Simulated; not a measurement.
The system is BaFeO3.

```
Ba Fe O
1.0
     4.02000    0.00000    0.00000
     0.00000    4.02000    0.00000
     0.00000    0.00000    4.02000
Ba Fe O
1 1 3
Direct
  0.00000 0.00000 0.00000
  0.50000 0.50000 0.50000
  0.50000 0.00000 0.50000
  0.00000 0.50000 0.50000
  0.50000 0.50000 0.00000
```

```yaml
Program: an electronic-structure code
Task: relaxation of cell and atoms
Functional: PBEsol
Dispersion: D3(BJ)
Potentials_or_basis: built-in PAW
Cutoff: "420 eV (not typed: the program's choice for these potentials)"
k_mesh: 7 × 7 × 7
Occupations: fermi-dirac, width 0.05 eV
Spin: collinear spin, ferromagnetic start
Starting_moments: "[0.0, 3.0, 0.0, 0.0, 0.0] μB"
```

At the start: volume 12.99 Å³/atom.

Question: Where does the relaxation end?

Answer: It ends after 7 steps and the volume is 11.55 Å³/atom (-11.1 %); space group Pm-3m (No. 221, to 0.05 Å); moment 3.57 μB per cell.

The path:
| step | energy change (eV) | largest force (eV/Å) | volume (Å³) |
| --- | --- | --- | --- |
| 1 | 0.0000 | 0.0000 | 64.96 |
| 2 | -0.3607 | 0.0000 | 58.99 |
| 3 | -0.3714 | 0.0000 | 58.03 |
| 4 | -0.3552 | 0.0000 | 58.03 |
| 5 | -0.3566 | 0.0000 | 57.81 |
| 6 | -0.3568 | 0.0000 | 57.76 |
| 7 | -0.3557 | 0.0000 | 57.76 |

Final structure:
```
CELL_PARAMETERS angstrom
3.86556 0.00000 0.00000
0.00000 3.86556 0.00000
0.00000 0.00000 3.86556
ATOMIC_POSITIONS crystal
Ba 0.00000 0.00000 0.00000
Fe 0.50000 0.50000 0.50000
O 0.50000 0.00000 0.50000
O 0.00000 0.50000 0.50000
O 0.50000 0.50000 0.00000
```

Caveat: the plane-wave basis is chosen anew once the cell has moved, so the energies of steps on either side of that aren't comparable; the pressure holds a Pulay correction of +0.7 GPa for the finite cutoff; the volume moved by -11 % from the deposited cell, more than functionals usually miss; a cell with one magnetic atom can't hold antiferromagnetic order, which such compounds often take; the PAW data sets come from PBE, with cores solved anew for the run's functional, which leaves a small shift of forces and pressure.

Run time: the PBEsol+D3(BJ) cell relaxation behind this (5 atoms in its input) took 7.6 s on 2 threads of AMD EPYC 9R45 (Zen 5), with a peak memory of 0.47 GiB. Command: `dft run input.yaml --threads 2 --pin off --max-ram 5632MiB --backend cpu --events-out ev --progress --plain --runs-dir out`. The host was shared, so the time is rough. The program was a development build.
